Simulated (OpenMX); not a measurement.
Write the native input for OpenMX 3.8.5 that does the following.

* Task: single point
* Functional: LDA-PW92
* Potentials or basis: OpenMX 2013 LDA set, Te7.0-s3p2d2, In7.0-s3p2d1, fixed grid of 48 × 48 × 48 points
* k mesh: 9 × 9 × 9
* Occupations: fermi-dirac, width 0.05 eV
* Spin: collinear spin, random start
* Starting moments: [-0.54, 0.0] μB
* Mixing scheme: rmm-diisk
* SCF threshold: 1e-08 Ha
* Solver: band
* Max SCF cycles: 100

The system is InTe.

```
Te In
1.0
     0.00000    3.08000    3.08000
     3.09540    0.00000    3.08000
     3.09540    3.08000    0.00000
Te In
1 1
Direct
  0.50000 0.50000 0.50000
  0.00000 0.00000 0.00000
```

The cell isn't the ideal one: strain xx of 0.005 (engineering), atoms clamped.

One way to write it, as run:

InTe.dat

```
System.CurrrentDirectory             ./
System.Name                          InTe
DATA.PATH                            ./DFT_DATA13
level.of.stdout                      1
level.of.fileout                     1
Species.Number                       2
<Definition.of.Atomic.Species
  Te  Te7.0-s3p2d2           Te_CA13
  In  In7.0-s3p2d1           In_CA13
Definition.of.Atomic.Species>

Atoms.Number                         2
Atoms.SpeciesAndCoordinates.Unit     Ang
<Atoms.SpeciesAndCoordinates
    1  Te    3.0954000000    3.0800000000    3.0800000000   7.730  8.270
    2  In    0.0000000000    0.0000000000    0.0000000000   6.500  6.500
Atoms.SpeciesAndCoordinates>

Atoms.UnitVectors.Unit               Ang
<Atoms.UnitVectors
     0.0000000000    3.0800000000    3.0800000000
     3.0954000000    0.0000000000    3.0800000000
     3.0954000000    3.0800000000    0.0000000000
Atoms.UnitVectors>

scf.XcType                           LSDA-PW
scf.SpinPolarization                 on
scf.ElectronicTemperature            580.226
scf.energycutoff                     500.0
scf.maxIter                          100
scf.EigenvalueSolver                 band
scf.Kgrid                            9 9 9
scf.Mixing.Type                      rmm-diisk
scf.Init.Mixing.Weight               0.05
scf.Min.Mixing.Weight                0.001
scf.Max.Mixing.Weight                0.3
scf.Mixing.History                   25
scf.Mixing.StartPulay                8
scf.criterion                        1.0e-8
scf.stress.tensor                    on
MD.Type                              nomd
scf.Ngrid                            48 48 48
```

Potentials or basis: OpenMX 2013 LDA set, Te7.0-s3p2d2, In7.0-s3p2d1, fixed grid of 48 × 48 × 48 points.

Run with:

```bash
$ openmx InTe.dat -nt 1 > InTe.std
```

Results of the run:

The pressure is 0.3 GPa, the band gap on the k mesh is none (metal or under the smearing width) and the net moment is 0.00 μB per cell. The mulliken charges are Te -0.52; In +0.52 e.

Caveat: Mulliken charges move with the basis; the basis of atomic orbitals isn't converged, which shifts pressures, moduli and gaps.

Wall time 77 s on 1 thread of Arm Neoverse V2 (shared host), peak memory 0.82 GiB.
